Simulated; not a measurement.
A plane-wave DFT run (scalar-relativistic PAW potentials unless the input names others): input and command.

```yaml
crystal:
  lattice:
    - [-1.9759846199, 1.9759846199, 7.3412984862]
    - [1.9759846199, -1.9759846199, 7.3412984862]
    - [1.9759846199, 1.9759846199, -7.3412984862]
  atoms:
    - { symbol: Ba, position: [0.8614338712, 0.8614338712, 0.0] }
    - { symbol: Bi, position: [0.1733889504, 0.1733889504, 0.0] }
    - { symbol: Cl, position: [0.4801370837, 0.4801370837, 0.0] }
    - { symbol: O, position: [0.7425195473, 0.2425195473, 0.5] }
    - { symbol: O, position: [0.2425195473, 0.7425195473, 0.5] }
basis:
  ecutwfc: 420
kpoints:
  mp_grid: { grid: [10, 10, 10], kspacing: 0.3 }
hamiltonian:
  xc: pbe
scf:
  occupations: { method: gaussian, width: 0.05 }
  max_iter: 60
output:
  forces: true
  eigenvalues: true
  stress: true
```

```bash
dft run input.yaml --threads 1 --pin off --max-ram 2560MiB --backend cpu --events-out ev --progress --plain --runs-dir out
```

Problem. What will the program do with this input?

Solution. The program refuses it, because of a mesh typed together with a spacing (kpoints.mp_grid.kspacing: not typed → 0.3). Without that key it is accepted.

Abridged log:
```
Error: invalid value for `kpoints.mp_grid.kspacing`: mutually exclusive with `grid` — set one or the other
```